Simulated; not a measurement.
# PbSe: energy above lowest point against volume scale

Results calculated with an electronic-structure code, not measured. Free energy against uniform scaling of the volume at fixed shape and fractions; periodic cell, basis, potentials, k mesh and filling as listed.

The cell before it is scaled or strained (space group Cmcm, No. 63):
```
PbSe
1.0
      2.1549    -6.1339     0.0000
      2.1549     6.1339     0.0000
      0.0000     0.0000     4.4505
Pb Se
2 2
Direct
  0.63176 0.36824 0.75000
  0.36824 0.63176 0.25000
  0.86129 0.13871 0.75000
  0.13871 0.86129 0.25000
```

Settings of every row: functional LDA; dispersion none; potentials PAW; wave cutoff 476.2 eV; density cutoff 1904.8 eV; k mesh 4x4x4; k shift 0x0x0; occupations fixed; smearing width 0 eV; spin none; xc grid level 3; SCF threshold exponent -5.

Limits: loose SCF threshold; no spin-orbit coupling, which can matter with elements this heavy; the cell comes from a prototype or a list of computed structures and needn't be the stable phase.

```csv
row,volume scale,V (Å³/atom),energy above lowest point (meV/atom)
1,0.88,25.884,16.1
2,0.92,27.06,0
3,0.96,28.237,?
4,1,29.413,21.6
5,1.04,30.59,52.1
6,1.08,31.766,92
7,1.12,32.943,139.4
```

Question: what energy above lowest point should row 3 give?

Worked fit of energy above lowest point. Take u = (V_r/V)^(2/3) − 1 with V_r = 30.002 Å³ an atom, which is twice the finite (Eulerian) strain; such expansions in the strain, on which the Birch-Murnaghan equation of state is built, carry the rest volume and the bulk modulus. The shown rows have u = 0.10343, 0.07123, 0.01331, -0.01286, -0.03737, -0.06044. Least squares give energy above lowest point = 35.53 − 1169.19 × u + 9236.4 × u² + 2431 × u³ meV/atom; a parabola predicts inner rows, each left out in turn, worse (root mean square 0.42 against 0.024 meV/atom). All shown rows lie on it to the printed digit. Its lowest point lies at u = 0.0618, or V = 27.42 Å³ an atom, and the curvature there gives the bulk modulus at fixed shape and fractions, B = (4/9)(1 + u)² E″(u)/V = 56.7 GPa. Letting shape and atoms relax would as a rule lower it, by much in layered, chain or molecular crystals. The withheld row has u = 0.04125, so the fit gives 35.53 − 1169.19 × (0.04125) + 9236.4 × (0.04125)² + 2431 × (0.04125)³ = 3.2 meV/atom.

The calculation gave 3.2 meV/atom. The fit meets it to the printed digit.

Time and hardware: 6 timed runs behind this (inputs of 4 atoms) needed 4.6 to 5.4 s of wall time each (median 5.1 s), on one thread of Arm Neoverse V2. The hosts were shared with other jobs. The program was a development build.
